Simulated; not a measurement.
HCl on several surfaces: where does it stick?

Plane-wave DFT, PBE+D3(BJ), scalar-relativistic PAW potentials, cutoff 420 eV, no spin-orbit coupling; no spin polarisation. One HCl on the relaxed slab of each surface, relaxed from 2 starts; the lowest end is kept. E_ads counts from the clean slab and the free molecule, negative is bound, no zero-point or thermal terms.

```csv
surface,area per molecule (Å²),slab thickness (Å)
"HfO₂ (P2_1/c)(001), top plane O",27,9.7
"TiO₂ (P4_2/mnm)(110), top plane O closed with OH",39,5.8
"InP (F-43m)(110), top plane InP",49,4.2
"Ru (P6_3/mmc)(001), top plane Ru",25,6.4
```

Problem. Order the surfaces by binding, and say what becomes of the molecule.

Solution.
| surface | E_ads (eV) | ends as | lowest atom over the slab (Å) |
| --- | --- | --- | --- |
| Ru (P6_3/mmc)(001), top plane Ru | -2.32 | Cl + H | 1.02 |
| HfO₂ (P2_1/c)(001), top plane O | -2.17 | Cl + H | 0.37 |
| InP (F-43m)(110), top plane InP | -1.09 | Cl + H | 0.49 |
| TiO₂ (P4_2/mnm)(110), top plane O closed with OH | -0.18 | one piece | 1.48 |

Problem. What does that mean for selective growth or etching at 500 K?

Solution. Where it stays in one piece the residence time is τ = 10⁻¹³ s × exp(−E_ads/k_BT): TiO₂ (P4_2/mnm)(110), top plane O closed with OH 10^-11 s. Where it came apart without a barrier in the relaxation, the energy is that of a reaction, and the way back is recombination. The spread of 2.14 eV between the strongest and the weakest surface is 50 k_BT, which favours Ru (P6_3/mmc)(001), top plane Ru. Selectivity in a process also hangs on barriers, coverage, defects and the groups that really cover the surface; few starts were tried, so lower ends can exist.

Spin-orbit coupling, left out, matters for the members with heavy elements. The ideal cut has dangling bonds and almost no gap in HfO₂ (P2_1/c)(001), top plane O; real faces reconstruct or are closed and bind more weakly. Slabs are thin, meshes coarse (errors of a tenth or two of an eV), and their faces ideal or simply closed, not reconstructed as in a reactor.

Cost: about 570 core-minutes for the runs cited, on Intel Xeon Platinum 8259CL (Skylake/Cascade Lake), Arm Neoverse V1, Arm Neoverse V2 and other processors (shared hosts).